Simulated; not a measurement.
Crystal: YbAs.

```
Yb As
1.0
     0.00000    2.84900    2.84900
     2.84900    0.00000    2.84900
     2.84900    2.84900    0.00000
Yb As
1 1
Cartesian
  0.0000 0.0000 0.0000
  2.8490 2.8490 2.8490
```

Base run:

- Program: an electronic-structure code
- Functional: PBE
- Potentials or basis: built-in PAW
- Cutoff: 420 eV (not typed: the program's choice for these potentials)
- k mesh: 8 × 8 × 8
- Occupations: gaussian, width 0.011 eV
- Spin: collinear spin, ferromagnetic start
- Starting moments: [1.0, 0.0] μB

Its results: band gap on the k mesh none (metal or under the smearing width); pressure 3.6 GPa; net moment 0.18 μB per cell.

Question: The run is repeated on the same cell with these changes: occupations from gaussian, width 0.011 eV to fermi-dirac, width 0.05 eV. What comes out?

Answer: Band gap on the k mesh none (metal or under the smearing width); pressure 3.7 GPa; net moment 0.00 μB per cell.

Caveats: spin-orbit coupling is left out, which moves the levels of the heavy elements; without U or exact exchange the f levels are misplaced, which can close gaps and shift moments and volumes; the starting moments weren't kept (some runs).

Wall-clock times with 2 atoms in the input: PBE single point, 15 s; PBE band structure, 24 s. They ran on 2 threads of Intel Xeon Platinum 8488C (Sapphire Rapids). This isn't a like-for-like benchmark. The hosts were shared, so the times are rough. The program was a development build.
